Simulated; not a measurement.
**Varying the input for CoCN**

The reference input for the program (plane-wave DFT with PAW):

```yaml
crystal:
  lattice:
    - [1.40198823, 0.809438282, 3.6070378002]
    - [-1.40198823, 0.809438282, 3.6070378002]
    - [0.0, -1.618876564, 3.6070378002]
  atoms:
    - { symbol: Co, position: [0.997495, 0.997495, 0.997495], spin: 3.0 }
    - { symbol: C, position: [0.55512233, 0.55512233, 0.55512233] }
    - { symbol: "N", position: [0.438166, 0.438166, 0.438166] }
basis:
  ecutwfc: 420
kpoints:
  mp_grid: { grid: [6, 6, 6] }
hamiltonian:
  xc: pbe
scf:
  occupations: { method: gaussian, width: 0.1 }
  lower_state_search: "off"
output:
  forces: true
  stress: true
  eigenvalues: true
  populations: true
magnetization:
  spin_polarized: true
```

Command:

```bash
dft run input.yaml --threads 1 --pin off --max-ram 1331MiB --backend cpu --events-out ev --progress --plain --runs-dir out
```

The run converges in 21 SCF iterations on 32 irreducible k-points: pressure -0.79 GPa, largest force 0.164 eV/Å, no gap, cell moment 0.00 μB. It warns that the starting moments were lost.

Settings here are deliberately varied, not converged. Each trial's input is given as a difference from the reference's; energies are extrapolated to zero smearing where there is one, and pressure is positive in compression.

Trial 1 (atoms moved):

```diff
 crystal:
   atoms:
-    - { symbol: Co, position: [0.997495, 0.997495, 0.997495], spin: 3.0 }
-    - { symbol: C, position: [0.55512233, 0.55512233, 0.55512233] }
-    - { symbol: "N", position: [0.438166, 0.438166, 0.438166] }
+    - { symbol: Co, position: [0.9971075081, 0.9811802518, 1.007853175] }
+    - { symbol: C, position: [0.5799084877, 0.5245346384, 0.5596933599] }
+    - { symbol: "N", position: [0.4290434959, 0.445823295, 0.4477253265] }
 basis:
-  ecutwfc: 420
+  ecutwfc: 190
 kpoints:
-  mp_grid: { grid: [6, 6, 6] }
+  mp_grid: { grid: [3, 3, 3] }
 scf:
-  occupations: { method: gaussian, width: 0.1 }
-  lower_state_search: "off"
+  occupations: { method: fermi_dirac, width: 0.033 }
+  lower_state_search: standard
+  max_iter: 30
+  convergence: { dr2_threshold: "1e-9 eV" }
 output:
-  populations: true
-magnetization:
-  spin_polarized: true
```

What does the program give?

The run converges in 10 SCF iterations on 14 irreducible k-points: energy 12.12 eV per atom above the reference, pressure 13.24 GPa (unreliable at so low a cutoff), largest force 1.437 eV/Å (unreliable too), no gap. It warns that the cutoff lies under the recommended one, 420 eV for these potentials; that the SCF threshold is loose for the stress.

Trial 2 (origin moved):

```diff
 crystal:
   atoms:
-    - { symbol: Co, position: [0.997495, 0.997495, 0.997495], spin: 3.0 }
-    - { symbol: C, position: [0.55512233, 0.55512233, 0.55512233] }
-    - { symbol: "N", position: [0.438166, 0.438166, 0.438166] }
+    - { symbol: Co, position: [1.737495, 1.935495, 1.885495] }
+    - { symbol: C, position: [1.29512233, 1.49312233, 1.44312233] }
+    - { symbol: "N", position: [1.178166, 1.376166, 1.326166] }
 basis:
-  ecutwfc: 420
+  ecutwfc: "47 Ry"
 kpoints:
-  mp_grid: { grid: [6, 6, 6] }
+  mp_grid: { grid: [4, 6, 1] }
 scf:
-  occupations: { method: gaussian, width: 0.1 }
-  lower_state_search: "off"
+  occupations: { method: tetrahedron_uncorrected }
 output:
-  populations: true
-magnetization:
-  spin_polarized: true
```

What happens?

The run converges in 9 SCF iterations on 14 irreducible k-points: energy 29.3 meV per atom above the reference, pressure 2.69 GPa, largest force 0.794 eV/Å, no gap. It warns that the printed bands weren't solved further after the SCF; that the mesh lowers the symmetry.

Trial 3:

```diff
 crystal:
   atoms:
-    - { symbol: Co, position: [0.997495, 0.997495, 0.997495], spin: 3.0 }
+    - { symbol: Co, position: [0.997495, 0.997495, 0.997495] }
 scf:
-  occupations: { method: gaussian, width: 0.1 }
-  lower_state_search: "off"
+  occupations: { method: gaussian, width: 0.029 }
 output:
-  populations: true
-magnetization:
-  spin_polarized: true
```

What does the program give?

The run converges in 6 SCF iterations on 32 irreducible k-points: energy 0.41 meV per atom above the reference, pressure -0.76 GPa, largest force 0.199 eV/Å, no gap.

Trial 4:

```diff
 crystal:
   atoms:
-    - { symbol: Co, position: [0.997495, 0.997495, 0.997495], spin: 3.0 }
+    - { symbol: Co, position: [0.997495, 0.997495, 0.997495] }
 scf:
-  occupations: { method: gaussian, width: 0.1 }
-  lower_state_search: "off"
+  occupations: { method: fermi_dirac, width: 0.34 }
+  n_extra_bands: 2
 output:
-  populations: true
-magnetization:
-  spin_polarized: true
```

What does the program give?

The run converges in 6 SCF iterations on 32 irreducible k-points: energy 2.36 meV per atom above the reference (the smearing is far too wide for the extrapolation to zero width), pressure 2.54 GPa, largest force 0.143 eV/Å, no gap.

Trial 5:

```diff
 crystal:
   atoms:
-    - { symbol: Co, position: [0.997495, 0.997495, 0.997495], spin: 3.0 }
+    - { symbol: Co, position: [0.997495, 0.997495, 0.997495] }
 basis:
-  ecutwfc: 420
+  ecutwfc: 480
 kpoints:
-  mp_grid: { grid: [6, 6, 6] }
+  mp_grid: { grid: [5, 1, 2] }
 scf:
-  lower_state_search: "off"
 output:
-  populations: true
-magnetization:
-  spin_polarized: true
```

What happens?

The run converges in 7 SCF iterations on 6 irreducible k-points: energy 72.0 meV per atom above the reference, pressure 3.95 GPa, largest force 0.731 eV/Å, no gap. It warns that the mesh lowers the symmetry.

Trial 6 (volume scaled):

```diff
 crystal:
   lattice:
-    - [1.40198823, 0.809438282, 3.6070378002]
-    - [-1.40198823, 0.809438282, 3.6070378002]
-    - [0.0, -1.618876564, 3.6070378002]
+    - [1.3748276732, 0.7937571272, 3.5371590714]
+    - [-1.3748276732, 0.7937571272, 3.5371590714]
+    - [0.0, -1.5875142544, 3.5371590714]
   atoms:
-    - { symbol: Co, position: [0.997495, 0.997495, 0.997495], spin: 3.0 }
+    - { symbol: Co, position: [0.997495, 0.997495, 0.997495] }
 basis:
-  ecutwfc: 420
+  ecutwfc: 330
 scf:
-  lower_state_search: "off"
 output:
-  populations: true
-magnetization:
-  spin_polarized: true
```

How does this run end?

The run converges in 7 SCF iterations on 32 irreducible k-points: energy 141 meV per atom above the reference, pressure 18.75 GPa, largest force 1.363 eV/Å, no gap. It warns that the cutoff lies under the recommended one, 420 eV for these potentials.

Trial 7:

```diff
 crystal:
   atoms:
-    - { symbol: Co, position: [0.997495, 0.997495, 0.997495], spin: 3.0 }
+    - { symbol: Co, position: [0.997495, 0.997495, 0.997495] }
 scf:
-  occupations: { method: gaussian, width: 0.1 }
-  lower_state_search: "off"
+  occupations: { method: cold, width: 0.048 }
 output:
-  populations: true
-magnetization:
-  spin_polarized: true
```

What does the program give?

The run converges in 6 SCF iterations on 32 irreducible k-points: energy 0.33 meV per atom above the reference, pressure -0.77 GPa, largest force 0.188 eV/Å, no gap.

Trial 8:

```diff
 crystal:
   atoms:
-    - { symbol: Co, position: [0.997495, 0.997495, 0.997495], spin: 3.0 }
+    - { symbol: Co, position: [0.997495, 0.997495, 0.997495] }
 scf:
-  occupations: { method: gaussian, width: 0.1 }
-  lower_state_search: "off"
+  occupations: { method: cold }
 output:
-  populations: true
-magnetization:
-  spin_polarized: true
```

What happens?

The run converges in 6 SCF iterations on 32 irreducible k-points: energy 0.10 meV per atom below the reference, pressure -0.81 GPa, largest force 0.175 eV/Å, no gap.

Trial 9:

```diff
 crystal:
   atoms:
-    - { symbol: Co, position: [0.997495, 0.997495, 0.997495], spin: 3.0 }
+    - { symbol: Co, position: [0.997495, 0.997495, 0.997495] }
 basis:
+  ecutrho_ratio: 4
 kpoints:
-  mp_grid: { grid: [6, 6, 6] }
+  mp_grid: { grid: [4, 5, 1] }
 hamiltonian:
-  xc: pbe
+  xc: lda
 scf:
-  occupations: { method: gaussian, width: 0.1 }
-  lower_state_search: "off"
+  occupations: { method: fermi_dirac }
+  mixing: { algorithm: anderson, beta: 0.064, ndim: 2 }
+  max_iter: 55
 output:
-  populations: true
-magnetization:
-  spin_polarized: true
```

How does this run end?

The run converges in 40 SCF iterations on 11 irreducible k-points: pressure -14.03 GPa, largest force 0.582 eV/Å, no gap. It warns that the mesh lowers the symmetry.

Trial 10 (volume scaled):

```diff
 crystal:
   lattice:
-    - [1.40198823, 0.809438282, 3.6070378002]
-    - [-1.40198823, 0.809438282, 3.6070378002]
-    - [0.0, -1.618876564, 3.6070378002]
+    - [1.3531032325, 0.7812145155, 3.4812663921]
+    - [-1.3531032325, 0.7812145155, 3.4812663921]
+    - [0.0, -1.5624290311, 3.4812663921]
   atoms:
-    - { symbol: Co, position: [0.997495, 0.997495, 0.997495], spin: 3.0 }
+    - { symbol: Co, position: [0.997495, 0.997495, 0.997495] }
 scf:
-  lower_state_search: "off"
+  max_iter: 20
 output:
-  populations: true
-magnetization:
-  spin_polarized: true
```

What does the program give?

The run converges in 6 SCF iterations on 32 irreducible k-points: energy 84.5 meV per atom above the reference, pressure 36.93 GPa, largest force 2.432 eV/Å, no gap.

Wall time of the runs with 3 atoms in the input: PBE single point (10 runs), 1.5 to 11 s each; LDA single point, 3.9 s. They ran on one thread (processor not recorded). The times give a sense of scale, and aren't a controlled comparison. The program was a development build.
